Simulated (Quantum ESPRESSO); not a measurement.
A calculation with Quantum ESPRESSO 7.5 of CaF2 (ASE script, structure from a CIF):

The input run.py:

```python
import numpy as np
from ase.calculators.espresso import Espresso, EspressoProfile
import spglib
from ase import Atoms
from ase.io import read

atoms = read('CaF2.cif')
cell, pos, num = spglib.standardize_cell((atoms.cell[:], atoms.get_scaled_positions(), atoms.numbers), to_primitive=True, symprec=1e-4)
atoms = Atoms(numbers=num, cell=cell, scaled_positions=pos, pbc=True)

input_data = {
    'control': {'calculation': 'scf', 'prefix': 'pwscf', 'outdir': './tmp', 'tprnfor': True, 'tstress': True, 'disk_io': 'nowf'},
    'system': {'ecutwfc': 55.0, 'ecutrho': 440.0, 'nbnd': 19, 'occupations': 'smearing', 'smearing': 'fd', 'degauss': 0.00367493},
    'electrons': {'conv_thr': 6e-10, 'electron_maxstep': 120, 'mixing_beta': 0.5},
}
pseudopotentials = {'Ca': 'Ca_pbe_v1.uspp.F.UPF', 'F': 'f_pbe_v1.4.uspp.F.UPF'}
profile = EspressoProfile(command='pw.x', pseudo_dir='pseudo')
dft = Espresso(profile=profile, input_data=input_data, pseudopotentials=pseudopotentials, kpts=(7, 7, 9), koffset=(0, 0, 0))
atoms.calc = dft

print(f'energy {atoms.get_potential_energy():.8f} eV')
print('forces (eV/A)')
print(np.round(atoms.get_forces(), 6))
print('stress (eV/A^3, Voigt)')
print(np.round(atoms.get_stress(), 8))
print(f'Fermi level {dft.get_fermi_level():.4f} eV')
```

Contents of CaF2.cif:

```cif
data_CaF2
_cell_length_a 3.74957300
_cell_length_b 3.74957300
_cell_length_c 3.02289400
_cell_angle_alpha 90.00000000
_cell_angle_beta 90.00000000
_cell_angle_gamma 90.00000000
_space_group_name_H-M_alt 'P4/mmm'
_space_group_name_Hall '-P 4 2'
_space_group_IT_number 123
loop_
_space_group_symop_operation_xyz
'x,y,z'
'-x,-y,-z'
'-y,x,z'
'y,-x,-z'
'-x,-y,z'
'x,y,-z'
'y,-x,z'
'-y,x,-z'
'x,-y,-z'
'-x,y,z'
'-y,-x,-z'
'y,x,z'
'-x,y,-z'
'x,-y,z'
'y,x,-z'
'-y,-x,z'
loop_
_atom_site_label
_atom_site_type_symbol
_atom_site_symmetry_multiplicity
_atom_site_Wyckoff_symbol
_atom_site_fract_x
_atom_site_fract_y
_atom_site_fract_z
_atom_site_occupancy
Ca1 Ca 1 b 0.0000000000 0.0000000000 0.5000000000 1
F1 F 2 f 0.5000000000 0.0000000000 0.0000000000 1
```

Potentials or basis: SSSP 1.3 efficiency PBE.

The run is started by

```console
$ OMP_NUM_THREADS=1 python run.py
```

The cell comes from a database or a generator and needn't be the stable form of this composition.

Task: Write the same calculation in another form: native input, structure typed inline.

Result: As run:

Contents of pw.in:

```
&CONTROL
  calculation = 'scf'
  prefix = 'pwscf'
  outdir = './tmp'
  pseudo_dir = './pseudo'
  tprnfor = .true.
  tstress = .true.
  disk_io = 'low'
/
&SYSTEM
  ibrav = 0
  nat = 3
  ntyp = 2
  ecutwfc = 55
  ecutrho = 440
  nbnd = 19
  occupations = 'smearing'
  smearing = 'fd'
  degauss = 0.00367493
/
&ELECTRONS
  conv_thr = 6d-10
  electron_maxstep = 120
  mixing_beta = 0.5
/
ATOMIC_SPECIES
Ca    40.0780 Ca_pbe_v1.uspp.F.UPF
F     18.9984 f_pbe_v1.4.uspp.F.UPF
CELL_PARAMETERS angstrom
   3.7495730000    0.0000000000    0.0000000000
   0.0000000000    3.7495730000    0.0000000000
   0.0000000000    0.0000000000    3.0228940000
ATOMIC_POSITIONS crystal
Ca     0.0000000000    0.0000000000    0.5000000000
F      0.5000000000    0.0000000000    0.0000000000
F      0.0000000000    0.5000000000    0.0000000000
K_POINTS automatic
7 7 9 0 0 0
```

pp_density.in

```
&INPUTPP
  prefix = 'pwscf'
  outdir = './tmp'
  filplot = 'density.dat'
  plot_num = 0
/
&PLOT
  nfile = 1
  filepp(1) = 'density.dat'
  iflag = 3
  output_format = 6
  fileout = 'density.cube'
/
```

Contents of pp_potential.in:

```
&INPUTPP
  prefix = 'pwscf'
  outdir = './tmp'
  filplot = 'potential.dat'
  plot_num = 11
/
&PLOT
  nfile = 1
  filepp(1) = 'potential.dat'
  iflag = 3
  output_format = 6
  fileout = 'potential.cube'
/
```

Potentials or basis: SSSP 1.3 efficiency PBE.

Launch:

```console
$ OMP_NUM_THREADS=1 pw.x -in pw.in > pw.out
$ OMP_NUM_THREADS=1 pp.x -in pp_density.in > pp_density.out
$ OMP_NUM_THREADS=1 pp.x -in pp_potential.in > pp_potential.out
```

Both were run:

|  | ASE script, structure from a CIF | native input, structure typed inline |
| --- | --- | --- |
| Pressure | -0.3 GPa | -0.3 GPa |
| Band gap on the k mesh | 5.21 eV, indirect (least direct gap 5.75 eV) | 5.21 eV, indirect (least direct gap 5.75 eV) |

Keys that steer only the numerical path or the files written may differ.

Caveat: an odd mesh through Γ misses points on the zone boundary, where band edges often lie.

Cost: two timed runs behind this (PBE single point; inputs of 3 atoms) needed 29 s of wall time each, on one thread of Arm Neoverse V1. The hosts were shared, so the times are rough.
